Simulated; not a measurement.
## 17O NMR of the central transition in Mg2TiO4

Cell: a Materials Project structure (computed, not necessarily an observed phase), taken as it stands.

Space group Imma (No. 74); a = 6.0108, b = 6.0305, c = 8.5331 Å.

```csv
site,Wyckoff,site symmetry,x,y,z
Mg1,4e,mm2,0.0000,0.2500,0.1358
Mg2,4d,.2/m.,0.2500,0.7500,0.2500
Ti,4b,2/m..,0.5000,0.5000,0.0000
O7,8i,.m.,0.7759,0.7500,0.4985
O9,8h,m..,0.0000,0.5150,0.2726
```

One atom of each set is listed; the run and its k-mesh use a cell of 14 atoms with edges of 6.03, 6.03, 6.03 Å.

Computed with an electronic-structure code: DFT, r2SCAN, plane waves and PAW, scalar-relativistic, 500 eV cutoff, Γ-centred 5×5×5 k-points, Fermi–Dirac smearing 0.02 eV.

17O has I = 5/2 and Q = -25.58 mb (Pyykkö 2018); at 7.05 T its Larmor frequency is ν₀ = 40.7 MHz. Only the quadrupole interaction is simulated: positions count from each site's isotropic chemical shift, and J coupling is left out, as are shift anisotropy and dipolar coupling, which fast spinning averages.

(1) What does the 17O spectrum (fast magic-angle spinning) show for each site?

Answers

(1) 

| site | first shell | C_Q (MHz) | η | P_Q (MHz) | δ_QIS (ppm) | breadth (kHz) |
| --- | --- | --- | --- | --- | --- | --- |
| O7 | 2 Ti at 2.02 Å, 2 Mg at 2.03–2.13 Å | 1.82 | 0.14 | 1.83 | -12.1 | 1.10 |
| O9 | 1 Ti at 1.94 Å, 3 Mg at 1.98–2.07 Å | -0.578 | 0.08 | 0.578 | -1.21 | 0.108 |

δ_QIS = −(ν_Q²/30ν₀²)[I(I+1) − 3/4](1 + η²/3) × 10⁶ ppm with ν_Q = 3|C_Q|/[2I(2I−1)]; it falls as 1/B₀² in ppm, and the breadth as 1/B₀ in kHz.

At this cell the r2SCAN pressure is -5 GPa, so with r2SCAN the cell would shrink if it were relaxed. The entry's cell may itself be off.

The run behind this (14 atoms in its input) took 24 s on one thread of Intel Xeon 6975P-C (Granite Rapids). Command: `dft run input.yaml --threads 1 --pin off --max-ram 2560MiB --backend cpu --events-out ev --progress --plain --runs-dir out`. The host was shared, so the time is rough. The program was a development build.
